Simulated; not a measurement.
## Density of states of ScPd3

```cif
data_structure
_symmetry_space_group_name_H-M 'Pm-3m'
_symmetry_Int_Tables_number 221
_cell_length_a 3.9690
_cell_length_b 3.9690
_cell_length_c 3.9690
_cell_angle_alpha 90.000
_cell_angle_beta 90.000
_cell_angle_gamma 90.000
_cell_volume 62.52
loop_
_atom_site_label
_atom_site_type_symbol
_atom_site_symmetry_multiplicity
_atom_site_Wyckoff_symbol
_atom_site_fract_x
_atom_site_fract_y
_atom_site_fract_z
_atom_site_occupancy
Sc1 Sc 1 a 0.00000 0.00000 0.00000 1
Pd1 Pd 3 c 0.00000 0.50000 0.50000 1
```

The runs use the primitive cell with vectors (3.969, 0.000, 0.000), (0.000, 3.969, 0.000), (0.000, 0.000, 3.969) Å, to which the k mesh refers.

The cell is COD entry 1523568, as deposited and not checked against the literature; nothing was relaxed.

Spin polarisation is left out, and whether a magnetic state lies lower isn't shown here.

Level of theory: DFT, PBE, all-electron LAPW, scalar-relativistic.

Settings: a Γ-centred 8×8×8 k mesh, Fermi–Dirac smearing of 0.05 eV, basis error target 1 meV/atom, no spin polarisation.

States per eV and cell, averaged over 0.4 eV, from -6.6 to 6.8 eV, with energies (bin centres) from the Fermi level; empty bins are left out. The partial columns, the largest 3 alone, are projections on Löwdin-orthogonalised atomic shells (those that the program's projection atoms carry: the occupied ones and, for some elements, an empty d or f shell; other empty shells have no column), summed over atoms of an element. Weights on diffuse s and p shells depend on that basis and aren't pure angular character.

| E (eV) | total | Pd 4d | Sc 3d | Sc 4s |
| --- | --- | --- | --- | --- |
| -6.5 | 0.09 | 0.00 | 0.00 | 0.08 |
| -6.1 | 0.24 | 0.01 | 0.00 | 0.21 |
| -5.7 | 0.38 | 0.03 | 0.01 | 0.31 |
| -5.3 | 0.56 | 0.09 | 0.02 | 0.38 |
| -4.9 | 1.21 | 0.51 | 0.06 | 0.46 |
| -4.5 | 5.29 | 4.13 | 0.45 | 0.36 |
| -4.1 | 10.35 | 8.77 | 0.72 | 0.57 |
| -3.7 | 7.59 | 6.91 | 0.43 | 0.09 |
| -3.3 | 6.55 | 6.12 | 0.27 | 0.02 |
| -2.9 | 6.44 | 5.90 | 0.26 | 0.10 |
| -2.5 | 7.28 | 6.62 | 0.25 | 0.13 |
| -2.1 | 9.04 | 8.21 | 0.49 | 0.08 |
| -1.7 | 9.12 | 7.90 | 0.69 | 0.04 |
| -1.3 | 7.25 | 6.50 | 0.42 | 0.05 |
| -0.9 | 3.65 | 3.23 | 0.16 | 0.07 |
| -0.5 | 4.26 | 3.18 | 0.43 | 0.37 |
| -0.1 | 3.76 | 2.56 | 0.55 | 0.34 |
| 0.3 | 1.06 | 0.27 | 0.36 | 0.18 |
| 0.7 | 0.48 | 0.06 | 0.18 | 0.04 |
| 1.1 | 0.18 | 0.02 | 0.07 | 0.01 |
| 1.5 | 0.40 | 0.05 | 0.10 | 0.00 |
| 1.9 | 6.52 | 0.95 | 3.17 | 0.06 |
| 2.3 | 8.40 | 1.43 | 6.26 | 0.03 |
| 2.7 | 2.78 | 0.37 | 2.17 | 0.02 |
| 3.1 | 2.65 | 0.18 | 2.02 | 0.09 |
| 3.5 | 2.97 | 0.25 | 2.07 | 0.08 |
| 3.9 | 1.51 | 0.13 | 0.91 | 0.02 |
| 4.3 | 0.63 | 0.04 | 0.28 | 0.01 |
| 4.7 | 0.92 | 0.05 | 0.31 | 0.07 |
| 5.1 | 2.01 | 0.08 | 0.53 | 0.14 |
| 5.5 | 1.74 | 0.05 | 0.35 | 0.05 |
| 5.9 | 1.24 | 0.03 | 0.19 | 0.02 |
| 6.3 | 1.13 | 0.02 | 0.13 | 0.01 |
| 6.7 | 1.01 | 0.01 | 0.09 | 0.01 |

Problem. Which of the resolved shells contributes most within 0.3 eV of the Fermi level?

Solution. Pd 4d, with 63 % of all states there; Sc 3d follows with 17 %.

Problem. Where is the centre of the filled Pd 4d states between -14 eV and the top of the filled states?

Solution. -2.59 eV from the Fermi level.

Cost: the run behind this (4 atoms in its input) took 50 s on one thread of AMD EPYC 9R14 (Zen 4). The command was `dft run input.yaml --threads 1 --pin off --max-ram 3072MiB --backend cpu --events-out ev --progress --plain --runs-dir out`. The host was shared, and the program was a development build.
